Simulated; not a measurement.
Write the native input for the program that does the following.

| Property | Result |
| --- | --- |
| Task | band structure |
| Functional | LDA |
| Potentials or basis | built-in PAW |
| Cutoff | 420 eV (not typed: the program's choice for these potentials) |
| k mesh | 7 × 7 × 7 |
| Occupations | fermi-dirac, width 0.05 eV |
| Spin | no spin polarisation |
| Path | [["G", "X", "M", "G", "R", "X"], ["M", "R"]] |
| Points for each segment of the path | 14 |

The system is BaLiF3.

```
CELL_PARAMETERS angstrom
3.98858 0.00000 0.00000
0.00000 3.98858 0.00000
0.00000 0.00000 3.98858
ATOMIC_POSITIONS crystal
Ba 0.00000 0.00000 0.00000
F 0.50000 0.00000 0.50000
F 0.50000 0.50000 0.00000
F 0.00000 0.50000 0.50000
Li 0.50000 0.50000 0.50000
```

The cell comes from a database or a generator and needn't be the stable form of this composition.

These files were run (other wordings do the same):

input.yaml

```yaml
crystal:
  lattice:
    - [3.98858164, 0.0, 0.0]
    - [0.0, 3.98858164, 0.0]
    - [0.0, 0.0, 3.98858164]
  atoms:
    - { symbol: Ba, position: [0.0, 0.0, 0.0] }
    - { symbol: F, position: [0.5, 0.0, 0.5] }
    - { symbol: F, position: [0.5, 0.5, 0.0] }
    - { symbol: F, position: [0.0, 0.5, 0.5] }
    - { symbol: Li, position: [0.5, 0.5, 0.5] }
hamiltonian:
  xc: lda
  pseudopotentials: { kind: paw }
kpoints:
  mp_grid: { grid: [7, 7, 7] }
  band_path:
    path:
      - [[0.0, 0.0, 0.0], [0.0, 0.5, 0.0], [0.5, 0.5, 0.0], [0.0, 0.0, 0.0], [0.5, 0.5, 0.5], [0.0, 0.5, 0.0]]
      - [[0.5, 0.5, 0.0], [0.5, 0.5, 0.5]]
    npoints: 14
scf:
  occupations: { method: fermi_dirac, width: 0.05 }
  n_extra_bands: 12
output:
  forces: true
  stress: true
  eigenvalues: true
  fatbands: true
```

Potentials or basis: built-in PAW.

Run with:

```bash
$ dft run input.yaml --threads 2 --pin off --max-ram 5632MiB --backend cpu --events-out ev --progress --plain --runs-dir out
```

Results of the run:

| Property | Result |
| --- | --- |
| Pressure | -6.0 GPa |
| Band gap on the k mesh | 6.57 eV, direct |
| Band gap along the path | 6.57 eV, direct |

Caveat: the pressure holds a Pulay correction of +0.8 GPa for the finite cutoff; spin-orbit coupling is left out, which moves the levels of the heavy elements; the PAW data sets come from PBE, with cores solved anew for the run's functional, which leaves a small shift of forces and pressure.

Run time: 2.9 s on 2 threads of Intel(R) Xeon(R) 6975P-C (Granite Rapids), on a shared host, peak memory 0.4 GiB.
